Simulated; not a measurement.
Te2Au, DFT, PBE, all-electron LAPW, scalar-relativistic, run on 2 threads of Arm Neoverse V2 on a shared host.

The cell comes from COD entry 2107191, which wasn't checked; take it as a given geometry.

Command: `dft run input.yaml --threads 2 --pin off --max-ram 6144MiB --backend cpu --events-out ev --progress --plain --runs-dir out`

```yaml
crystal:
  lattice:
    - [3.59735, -2.2073, 0.0]
    - [3.59735, 2.2073, 0.0]
    - [-0.0033627501, 0.0, 5.0702988849]
  atoms:
    - { symbol: Te, position: [0.68935, 0.68935, 0.28833] }
    - { symbol: Te, position: [0.31065, 0.31065, 0.71167] }
    - { symbol: Au, position: [0.0, 0.0, 0.0] }
kpoints:
  mp_grid: { grid: [5, 5, 4] }
scf:
  occupations: { method: fermi_dirac, width: 0.08 }
hamiltonian:
  xc: pbe
  pseudopotentials: { kind: all_electron, lapw: { basis_error: 0.001 } }
output:
  forces: true
  stress: true
md:
  timestep: 2.0
  n_steps: 15
  ensemble: nve
  temperature: 300
  initial_velocities: maxwell_boltzmann
  seed: 173925
```

Question: How large is the problem that the program sets up?

Answer: 51 irreducible k-points, 999 plane waves at Γ, 55 bands.

Question: Estimate the wall time and the peak memory.

Answer: 7.8 min of wall time for 65 SCF iterations, with a peak of 0.62 GiB. Times on shared machines scatter by tens of per cent.
